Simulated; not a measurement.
## LuHg (Pm-3m): from strained cells to moduli

```
CELL_PARAMETERS angstrom
3.61723 0.00000 0.00000
0.00000 3.61723 0.00000
0.00000 0.00000 3.61723
ATOMIC_POSITIONS crystal
Lu 0.50000 0.50000 0.50000
Hg 0.00000 0.00000 0.00000
```

Unless marked otherwise, the numbers come from r²SCAN, all-electron LAPW, scalar-relativistic. k mesh 12×12×12, strains of ±0.005, Fermi-Dirac smearing of 0.050 eV, basis error target 1 meV/atom. The cell was relaxed by PAW under this functional.

The cell is cubic and carries a residual pressure of -0.03 GPa at this level. Each strain component that symmetry leaves independent is applied at ±0.005, the ions relax wherever a strain frees them, and the stress (tension positive, GPa) is read. Shears are engineering strains, γ = 2ε.

```csv
strain,size,σxx,σyy,σzz,σyz,σxz,σxy
xx,-0.005,-0.5619,-0.2990,-0.2990,0.0000,0.0000,0.0000
xx,+0.005,0.5844,0.3471,0.3471,0.0000,0.0000,0.0000
yz,-0.005,0.0242,0.0250,0.0250,-0.2472,0.0000,0.0000
yz,+0.005,0.0242,0.0250,0.0250,0.2472,0.0000,0.0000
```

A central difference gives one constant, for example C11 ≈ (0.5844 − (-0.5619))/(0.01) = 114.6 GPa; the program then imposes the crystal's symmetry on the whole matrix.

(1) What are the independent elastic constants?

(2) Do they meet the Born conditions?

(3) What moduli does a random aggregate of grains have?

(4) With the density of 13.176 g/cm³, how fast does sound travel, and what Debye temperature follows?

(5) How far do the constants move if PAW replaces LAPW in the same cell?

(6) How far do the constants move if all-electron PAW (datasets made for the crystal) replaces LAPW in the same cell?

## Answers

(1) C11 = 114.6, C12 = 64.6, C44 = 49.4 GPa.

(2) C11 − C12 = 50.0, C11 + 2C12 = 243.8 and C44 = 49.4 GPa must all be positive, so the crystal is elastically stable; that says nothing yet of its phonons.

(3) B = (C11 + 2C12)/3 = 81.3 GPa. G_V = (C11 − C12 + 3C44)/5 = 39.7 and G_R = 5(C11 − C12)C44/(4C44 + 3(C11 − C12)) = 35.5, so G_H = 37.6 GPa. Then E = 9BG/(3B + G) = 97.7 GPa, ν = (3B − 2G)/(6B + 2G) = 0.300 and B/G = 2.16, on the ductile side of Pugh's 1.75 (a rule of thumb).

(4) 

```csv
direction,slow (m/s),middle (m/s),fast (m/s)
[100],1937,1937,2949
[110],1378,1937,3249
[111],1586,1586,3342
```

The mean of v⁻³ over directions and branches gives v_m = 1872 m/s and θ_D = (ħ/k_B) v_m (6π²n)^(1/3) = 194 K, n being atoms per volume. Young's modulus spans 68 to 123 GPa over directions, and the universal anisotropy index is 0.58.

(5) 

| constant | LAPW (GPa) | PAW (GPa) | difference |
| --- | --- | --- | --- |
| C11 | 114.6 | 114.6 | 0.0 |
| C12 | 64.6 | 64.8 | 0.2 |
| C44 | 49.4 | 49.4 | 0.0 |

(6) 

| constant | LAPW (GPa) | all-electron PAW (datasets made for the crystal) (GPa) | difference |
| --- | --- | --- | --- |
| C11 | 114.6 | 114.6 | 0.0 |
| C12 | 64.6 | 64.6 | 0.0 |
| C44 | 49.4 | 49.4 | 0.0 |

Keep in mind: responses of metals move with mesh and smearing; no spin-orbit coupling on heavy atoms; the frozen-core PAW files of the compared runs were fitted under PBE, their cores solved anew for this functional.

Run times: 3 timed runs behind this (r2SCAN elastic-constant; inputs of 2 atoms) took 2.7 to 8.9 min of wall time each, on one thread of Intel Xeon Platinum 8488C (Sapphire Rapids). Launch command: `dft run input.yaml --threads 1 --pin off --max-ram 2560MiB --backend cpu --events-out ev --progress --plain --runs-dir out`. The hosts were shared with other jobs. The program was a development build.
